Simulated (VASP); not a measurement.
# HBr (Fmmm) in VASP: notebook

The runs below take HBr through single point, with PBE, PBEsol.

All numbers are computed with VASP 6.6.1; they aren't measurements. Logs are shortened: lines on timing, memory, paths and dates and some standing lists are left out, and cuts for length are marked.

### 1 The structure

Symmetry: Fmmm, No. 69, orthorhombic system. The conventional cell has a = 5.555 Å, b = 5.640 Å, c = 6.063 Å, α = 90.00°, β = 90.00°, γ = 90.00°. H (site symmetry mmm) has 6 Br at 2.78 to 3.03 Å as nearest neighbours. Br (site symmetry mmm) is surrounded by 6 H at 2.78 to 3.03 Å.

### 2 Single point, PBE

Contents of INCAR:

```
PREC = Accurate
ENCUT = 520
EDIFF = 1E-6
ISMEAR = -1
SIGMA = 0.02
LREAL = F
LASPH = T
NELM = 60
ALGO = Normal
ISIF = 2
LWAVE = F
LCHARG = F
GGA = PE
NBANDS = 11
```

Contents of KPOINTS:

```
Automatic mesh
0
Gamma
  7 7 7
```

Contents of POSCAR:

```
HBr
1.0
    0.0000000000      2.8200000000      3.0315000000
    2.7775000000      0.0000000000      3.0315000000
    2.7775000000      2.8200000000      0.0000000000
H Br
1 1
Direct
    0.0000000000      0.0000000000      0.0000000000
    0.5000000000      0.5000000000      0.5000000000
```

Potentials or basis: VASP PAW PBE potentials, release 64 (H, Br).

Launch:

```console
> cat potpaw_PBE.64/H/POTCAR potpaw_PBE.64/Br/POTCAR > POTCAR
> mpirun -np 1 vasp_std > vasp.out
```

OUTCAR:

```text
PREC = Accurate
   ENCUT = 520
   EDIFF = 1E-6
   ISMEAR = -1
   LREAL = F
   LASPH = T
   NELM = 60
   ISIF = 2
   GGA = PE

 ion  position               nearest neighbor table
   1  0.000  0.000  0.000-
   2  0.500  0.500  0.500-

  LATTYP: Found a face centered orthorhombic cell.
 ALAT       =     5.5550000000
 B/A-ratio  =     1.0153015302
 C/A-ratio  =     1.0914491449

  Lattice vectors:

 A1 = (   0.0000000000,   2.8200000000,   3.0315000000)
 A2 = (   2.7775000000,   0.0000000000,   3.0315000000)
 A3 = (   2.7775000000,   2.8200000000,   0.0000000000)

Analysis of symmetry for initial positions (statically):
=====================================================================
 Subroutine PRICEL returns:
 Original cell was already a primitive cell.

 Routine SETGRP: Setting up the symmetry group for a
 face centered orthorhombic supercell.

 Subroutine GETGRP returns: Found  8 space group operations
 (whereof  8 operations were pure point group operations)
 out of a pool of  8 trial point group operations.

The static configuration has the point symmetry D_2h.

Analysis of symmetry for dynamics (positions and initial velocities):
=====================================================================
 Subroutine PRICEL returns:
 Original cell was already a primitive cell.

 Routine SETGRP: Setting up the symmetry group for a
 face centered orthorhombic supercell.

 Subroutine GETGRP returns: Found  8 space group operations
 (whereof  8 operations were pure point group operations)
 out of a pool of  8 trial point group operations.

The dynamic configuration has the point symmetry D_2h.

 Subroutine INISYM returns: Found  8 space group operations
 (whereof  8 operations are pure point group operations),
 and found     1 'primitive' translations

----------------------------------------------------------------------------------------

                                     Primitive cell

  volume of cell :      47.4888

  direct lattice vectors                    reciprocal lattice vectors
     0.000000000  2.820000000  3.031500000    -0.180018002  0.177304965  0.164934851
     2.777500000  0.000000000  3.031500000     0.180018002 -0.177304965  0.164934851
     2.777500000  2.820000000  0.000000000     0.180018002  0.177304965 -0.164934851

  length of vectors
     4.140337215  4.111508057  3.958144294     0.301740015  0.301740015  0.301740015

  position of ions in fractional coordinates (direct lattice)
     0.000000000  0.000000000  0.000000000
[... 86 lines left out ...]
   POTIM  = 0.5000    time-step for ionic-motion
   TEBEG  =    0.0;   TEEND  =   0.0 temperature during run
   PSTRESS=    0.0 pullay stress
   NELECT =       8.0000    total number of electrons
   NUPDOWN=      -1.0000    fix difference up-down
   EMIN   =  10.00;   EMAX   =-10.00  energy-range for DOS
   EFERMI =   0.00;   METHOD = LEGACY
   ISMEAR =    -1;   SIGMA  =   0.02  broadening in eV -4-tet -1-fermi 0-gaus
   EFERMI_NEDOS =   21; number of points for ismear=-14 and -15
   IALGO  =     38    algorithm
   IMIX   =      4    mixing-type and parameters
     AMIX     =   0.40;   BMIX     =  1.00
     AMIX_MAG =   1.60;   BMIX_MAG =  1.00
  volume/ion in A,a.u.               =      23.74       160.23
  Fermi-wavevector in a.u.,A,eV,Ry     =   0.904152  1.708599 11.122628  0.817490
  Thomas-Fermi vector in A             =   2.027564
   LORBIT       =      0    0 simple, 1 ext, 2 COOP (PROOUT), +10 PAW based schemes
   GGA     = PE    functional components
   LHFCALC =     F    Hartree Fock is set to
   AEXX    =    0.0000 exact exchange contribution
   IVDW    =     0    specifies the selected vdW correction
   LEPSILON=     F    determine dielectric tensor
   LRPA    =     F    only Hartree local field effects (RPA)
 non-spin polarized calculation
  energy-cutoff  :      520.00
  volume of cell :       47.49
 maximum number of plane-waves:      1299
   NGX = 15   NGY = 15   NGZ = 15

 number of electron       8.0000000 magnetization

 Free energy of the ion-electron system (eV)
  ---------------------------------------------------
  ext. energy  EPLUGINS =         0.00000000
  ---------------------------------------------------
  free energy    TOTEN  =        -2.65514265 eV

  energy without entropy =       -2.65333049  energy(sigma->0) =       -2.65423657

 E-fermi :  -1.9886     XC(G=0):  -7.5749

 val. band max:       -1.9949808299   @ k =   0.0000   0.0000   0.0000
 cond. band min:      -1.9218177389   @ k =   0.0000   0.0000   0.0000
 fundamental gap:      0.0731630909
 Fermi energy:        -1.9885996049

 k-point     1 :       0.0000    0.0000    0.0000
  band No.  band energies     occupation
      1     -15.3020      2.00000
      2      -2.4992      2.00000
      3      -2.0315      1.79051
      4      -1.9950      1.15819
      5      -1.9218      0.06851
      6       7.9129      0.00000
      7       9.0523      0.00000
      8       9.5830      0.00000
      9       9.6857      0.00000
     10      11.5563      0.00000
     11      12.0268      0.00000
[... 309 lines left out ...]
 k-point    24 :       0.2857    0.1429    0.1429
  band No.  band energies     occupation
      1     -15.1630      2.00000
      2      -3.8871      2.00000
      3      -2.3618      2.00000
      4      -2.0419      1.86996
      5      -0.7740      0.00000
      6       6.8432      0.00000
      7       8.2754      0.00000
      8       9.2841      0.00000
      9       9.9447      0.00000
     10      10.8468      0.00000
     11      12.5497      0.00000

 [... further k-points ...]

------------------------ aborting loop because EDIFF is reached ----------------------------------------

  FORCE on cell =-STRESS in cart. coord.  units (eV):
  Direction    XX          YY          ZZ          XY          YZ          ZX
  --------------------------------------------------------------------------------------
  -------------------------------------------------------------------------------------
  Total       -2.7565286     -2.3876801     -1.1771958      0.0000000      0.0000000      0.0000000
  in kB      -92.9998693    -80.5556458    -39.7162765      0.0000000      0.0000000      0.0000000
  external PRESSURE =     -71.0905972 kB  Pullay stress =       0.0000000 kB

 VOLUME and BASIS-vectors are now :
 -----------------------------------------------------------------------------
  energy-cutoff  :      520.00
  volume of cell :       47.49
      direct lattice vectors                 reciprocal lattice vectors
     0.000000000  2.820000000  3.031500000    -0.180018002  0.177304965  0.164934851
     2.777500000  0.000000000  3.031500000     0.180018002 -0.177304965  0.164934851
     2.777500000  2.820000000  0.000000000     0.180018002  0.177304965 -0.164934851

 POSITION                                       TOTAL-FORCE (eV/Angst)
 -----------------------------------------------------------------------------------
      0.00000      0.00000      0.00000         0.000000      0.000000      0.000000
      2.77750      2.82000      3.03150        -0.000000     -0.000000      0.000000
 -----------------------------------------------------------------------------------
    total drift:                               -0.000000     -0.000000      0.000000

  FREE ENERGIE OF THE ION-ELECTRON SYSTEM (eV)
  ---------------------------------------------------
  free  energy   TOTEN  =        -2.6551426523 eV

  energy  without entropy=       -2.6533304934  energy(sigma->0) =       -2.65423657
```

OSZICAR:

```text
N       E                     dE             d eps       ncg     rms          rms(c)
DAV:   1     0.305244362626E+02    0.30524E+02   -0.30020E+03  1408   0.553E+02
DAV:   2    -0.566312188971E+00   -0.31091E+02   -0.29799E+02  1712   0.959E+01
DAV:   3    -0.283949752369E+01   -0.22732E+01   -0.22283E+01  1731   0.285E+01
DAV:   4    -0.285315221149E+01   -0.13655E-01   -0.13654E-01  1607   0.264E+00
DAV:   5    -0.285321710992E+01   -0.64898E-04   -0.64898E-04  1760   0.187E-01    0.285E+00
DAV:   6    -0.266882156261E+01    0.18440E+00   -0.16131E+00  1607   0.223E+00    0.109E+00
DAV:   7    -0.265633631107E+01    0.12485E-01   -0.77809E-02  1471   0.832E-01    0.666E-01
DAV:   8    -0.265514066584E+01    0.11956E-02   -0.13451E-02  1519   0.597E-01    0.207E-01
DAV:   9    -0.265510609685E+01    0.34569E-04   -0.21773E-04  1671   0.836E-02    0.139E-01
DAV:  10    -0.265513973778E+01   -0.33641E-04   -0.78068E-05  1573   0.502E-02    0.139E-02
DAV:  11    -0.265514197563E+01   -0.22379E-05   -0.20989E-06  1700   0.923E-03    0.495E-03
DAV:  12    -0.265514265226E+01   -0.67663E-06   -0.14150E-06  1480   0.658E-03
   1 F= -.26551427E+01 E0= -.26542366E+01  d E =-.181216E-02
```

stdout:

```text
POSCAR found type information on POSCAR H Br
 POSCAR found :  2 types and       2 ions
 scaLAPACK will be used
 LDA part: xc-table for (Slater+PW92), standard interpolation
 POSCAR, INCAR and KPOINTS ok, starting setup
 FFT: planning ... GRIDC
 FFT: planning ... GRID_SOFT
 FFT: planning ... GRID
 WAVECAR not read
 entering main loop
```

Wall time 17 s (1 thread of AMD EPYC 9R45 (Zen 5), shared host); peak memory 0.16 GiB.

What came out:

```yaml
Free_energy: -2.6551 eV
Pressure: -7.1 GPa
Band_gap_on_the_k_mesh: none (metal or under the smearing width)
```

Stress tensor (GPa, compression positive):
```
-9.30  0.00  0.00
 0.00 -8.06  0.00
 0.00  0.00 -3.97
```

### 3 Single point, PBEsol

Contents of INCAR:

```
  ALGO = Normal
  EDIFF = 1E-6
  ENCUT = 520
  GGA = PS
  ISIF = 2
  ISMEAR = -1
  LASPH = True
  LCHARG = False
  LREAL = False
  LWAVE = False
  NBANDS = 11
  NELM = 60
  PREC = Accurate
  SIGMA = 0.02
```

Contents of KPOINTS:

```
k-points
0
Gamma
  7 7 7
```

POSCAR is that of step 2.

Potentials or basis: VASP PAW PBE potentials, release 64 (H, Br).

Launch:

```console
> cat potpaw_PBE.64/H/POTCAR potpaw_PBE.64/Br/POTCAR > POTCAR
> mpirun -np 1 vasp_std > vasp.out
```

Run time: 17 s. Hardware: 1 thread of Intel Xeon Platinum 8488C (Sapphire Rapids), shared host; peak memory 0.19 GiB.

It converged, with:

- Free energy: -2.8145 eV
- Pressure: -8.5 GPa
- Band gap on the k mesh: none (metal or under the smearing width)

Stress tensor (GPa, compression positive):
```
-10.68   0.00   0.00
  0.00  -9.46   0.00
  0.00   0.00  -5.37
```

Levels at points of the mesh, in eV from the Fermi level:
```csv
k point,band 1,band 2,band 3,band 4,band 5,band 6,band 7,band 8,band 9
"(0.00, 0.00, 0.00)",-13.32,-0.49,-0.04,-0.01,0.07,9.77,10.89,11.42,11.53
```

Caveat: the PAW data sets were made with another functional, which shifts forces and pressure a little.
